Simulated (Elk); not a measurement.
CaSe:

```
Se Ca
1.0
     0.00000    2.95600    2.95600
     2.95600    0.00000    2.95600
     2.95600    2.95600    0.00000
Se Ca
1 1
Direct
  0.50000 0.50000 0.50000
  0.00000 0.00000 0.00000
```

Base run:

| Quantity | Value |
| --- | --- |
| Program | Elk 11.2.3 (patched build) |
| Functional | LDA |
| Potentials or basis | APW+lo |
| rgkmax | 8 |
| k mesh | 8 × 8 × 8 |
| Occupations | fermi-dirac, width 0.05 eV |
| Spin | no spin polarisation |

Its results: band gap on the k mesh 1.88 eV, indirect (least direct gap 2.82 eV).

Problem. The run is repeated on the same cell with these changes: functional from LDA to PBEsol. What comes out?

Solution. Band gap on the k mesh 1.93 eV, indirect (least direct gap 2.88 eV).

Wall-clock times with 2 atoms in the input: LDA band structure, 7 s; PBEsol band structure, 8 s. They ran on 4 threads of AMD EPYC 7R43 (Zen 3). This isn't a like-for-like benchmark. The hosts were shared with other jobs.
